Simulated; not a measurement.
# Point defect: C interstitial in AlP

Level of theory: DFT PBE, scalar-relativistic, plane waves, PAW. Settings: 420 eV cutoff, 1×1×1 k-mesh, Gaussian smearing of 0.01 eV, collinear spin in charge +1 alone.

Host crystal, relaxed:

```xyz
2
Lattice="0.0000 2.7537 2.7537 2.7537 0.0000 2.7537 2.7537 2.7537 0.0000" Properties=species:S:1:pos:R:3 pbc="T T T"
Al    0.0000    0.0000    0.0000
P     4.1305    4.1305    4.1305
```

Supercell of 16 atoms, rows in host cell vectors: 0 -2 2; 0 0 2; -2 0 2. Atoms relax at the host's cell, keeping the symmetry that the supercell leaves at the site. The cell is small, so energies carry finite-size errors of tenths of an eV. The zone centre alone is far too coarse a mesh for this cell, so the numbers show that error and aren't the defect's converged properties. The host's Kohn–Sham gap is 1.63 eV.

Defect: C interstitial, charge +1.

Command:

```bash
dft run input.yaml --threads 4 --pin off --max-ram 8192MiB --backend cpu --events-out ev --progress --plain --runs-dir out
```

The input:

```yaml
crystal:
  lattice:
    - [0.0, 5.5073398843, -5.5073398843]
    - [5.5073398843, 5.5073398843, 0.0]
    - [5.5073398843, 0.0, -5.5073398843]
  atoms:
    - { symbol: Al, position: [-0.001036183, 0.0003453943, 0.5003453943] }
    - { symbol: Al, position: [-0.0035240312, 0.4964759688, 0.5105720936], spin: 0.091 }
    - { symbol: Al, position: [0.5003453943, 0.0003453943, 0.5003453943] }
    - { symbol: Al, position: [0.5003453943, 0.498963817, 0.5003453943] }
    - { symbol: Al, position: [-0.0035240312, 0.0105720936, 0.9964759688], spin: 0.091 }
    - { symbol: Al, position: [-0.0035240312, 0.4964759688, 0.9964759688], spin: 0.091 }
    - { symbol: Al, position: [0.5003453943, 0.0003453943, 0.998963817] }
    - { symbol: Al, position: [0.5105720936, 0.4964759688, 0.9964759688], spin: 0.091 }
    - { symbol: P, position: [0.1263993908, 0.1236006092, 0.1263993908], spin: 0.091 }
    - { symbol: P, position: [0.125, 0.625, 0.125] }
    - { symbol: P, position: [0.6236006092, 0.1236006092, 0.1263993908], spin: 0.091 }
    - { symbol: P, position: [0.6236006092, 0.6263993908, 0.1263993908], spin: 0.091 }
    - { symbol: P, position: [0.1263993908, 0.1236006092, 0.6236006092], spin: 0.091 }
    - { symbol: P, position: [0.1263993908, 0.6263993908, 0.6236006092], spin: 0.091 }
    - { symbol: P, position: [0.625, 0.125, 0.625] }
    - { symbol: P, position: [0.6236006092, 0.6263993908, 0.6236006092], spin: 0.091 }
    - { symbol: C, position: [0.875, 0.375, 0.875], spin: 0.091 }
  host:
    lattice:
      - [0.0, 2.7536699422, 2.7536699422]
      - [2.7536699422, 0.0, 2.7536699422]
      - [2.7536699422, 2.7536699422, 0.0]
    atoms:
      - { symbol: Al, position: [0.0, 0.0, 0.0] }
      - { symbol: P, position: [0.75, 0.75, 0.75] }
total_charge: 1
basis:
  ecutwfc: 420
  xc_grid: 2
kpoints:
  mp_grid: { grid: [1, 1, 1], shift: [0.0, 0.0, 0.0] }
hamiltonian:
  xc: pbe
scf:
  occupations: { method: gaussian, width: 0.01 }
output:
  forces: true
  stress: false
  eigenvalues: true
  populations: true
  charged_corrections:
    defect_position: [0.875, 0.375, 0.875]
    epsilon: [[10.3826, 0.0, 0.0], [0.0, 10.3826, 0.0], [0.0, 0.0, 10.3826]]
magnetization:
  spin_polarized: true
relax:
  adjacent_minimum: "off"
  f_tol: 0.025
  max_steps: 45
```

From the output:

```
Warning: RAYON_NUM_THREADS=4 ignored (pool sized by the plan → 4); use --threads N
Crystal: 17 atoms, lattice volume = 334.084 Å³
Basis set: ecut = 420 eV, 6423 PW (Γ), exchange–correlation on 108×108×108 points (8 copies of the dense FFT grid, shifted against one another)
Bands: 52, of which v1, the nominal top of the filled ones, is band 34 counted from 1 (33 counted from 0)
Symmetry: 24 space group operations
Space group: F-43m (ITA 216), of the structure as read, at distance tolerance 6.9e-5 Å
k-points: 1
relax step   1: F+E_penalty+E_count = -10593.26384698 eV  Δ(F+E_penalty+E_count) = +0.000e0 eV  max|allowed force component| = 3.854e-1 eV/Å  Δτ_max = 0.0000 Å
relax step   2: F+E_penalty+E_count = -10593.35084195 eV  Δ(F+E_penalty+E_count) = -8.699e-2 eV  max|allowed force component| = 1.162e-1 eV/Å  Δτ_max = 0.0388 Å
relax step   3: F+E_penalty+E_count = -10593.35968587 eV  Δ(F+E_penalty+E_count) = -8.844e-3 eV  max|allowed force component| = 2.824e-2 eV/Å  Δτ_max = 0.0149 Å
relax step   4: F+E_penalty+E_count = -10593.36017345 eV  Δ(F+E_penalty+E_count) = -4.876e-4 eV  max|allowed force component| = 4.480e-3 eV/Å  Δτ_max = 0.0022 Å
SCF converged after 6 iterations
Free energy (F): -10593.360173 eV
E sigma→0 (E₀):  -10593.356317 eV
Fermi energy:    5.954088 eV
```

The relaxation gained 0.10 eV in 4 steps. Time: 4.8 s on 4 threads of Arm Neoverse V2, with other jobs on the host, peak memory 0.5 GiB.